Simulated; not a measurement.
Runs of the program on CuPd (Skaergaardite). It takes space group Pm-3m (No. 221, cubic). The conventional cell has a = 2.988 Å, b = 2.988 Å, c = 2.988 Å, α = 90.00°, β = 90.00°, γ = 90.00°. Pd (site symmetry m-3m) has 8 Cu at 2.59 Å as nearest neighbours. Cu (site symmetry m-3m) has 8 Pd at 2.59 Å as nearest neighbours.

```tsv
level	cutoff (eV)	gap on the mesh (eV)	pressure (GPa)	relaxed volume (Å³/atom)
revPBE	420	none	0.0	14.02
RPBE	420	none	0.0	(b)
PBEsol	420	none	0.0	(a)
BLYP	420	none	0.0	14.58
LDA	420	none	0.0	12.58
r2SCAN	500	none	0.0	13.24
PBE	420	none	0.0	13.70
```

Alike in all rows: task relaxation of cell and atoms; potentials or basis built-in PAW; no spin polarisation; cell relaxed; k mesh 9 × 9 × 9; smearing fermi-dirac 0.05 eV.

Task: Fill in the values left out.

Result: (a) 12.99; (b) 14.14.

Caveats: the plane-wave basis is chosen anew once the cell has moved, so the energies of steps on either side of that aren't comparable; the PAW data sets come from PBE, with cores solved anew for the run's functional, which leaves a small shift of forces and pressure (some runs).

A k mesh can miss the band edges, and the runs leave out spin-orbit coupling on Pd.

A gap of «none» marks a metal or a gap under the smearing width.

Run times: 7 timed runs behind this (inputs of 2 atoms) took 2.6 to 6.5 s of wall time each (median 4.4 s), on 2 threads of Intel Xeon Platinum 8259CL (Skylake/Cascade Lake). Among them: PBEsol cell relaxation, 2.6 s; RPBE cell relaxation, 6.5 s. The times give a sense of scale, and aren't a controlled comparison. The hosts were shared, and the program was a development build.
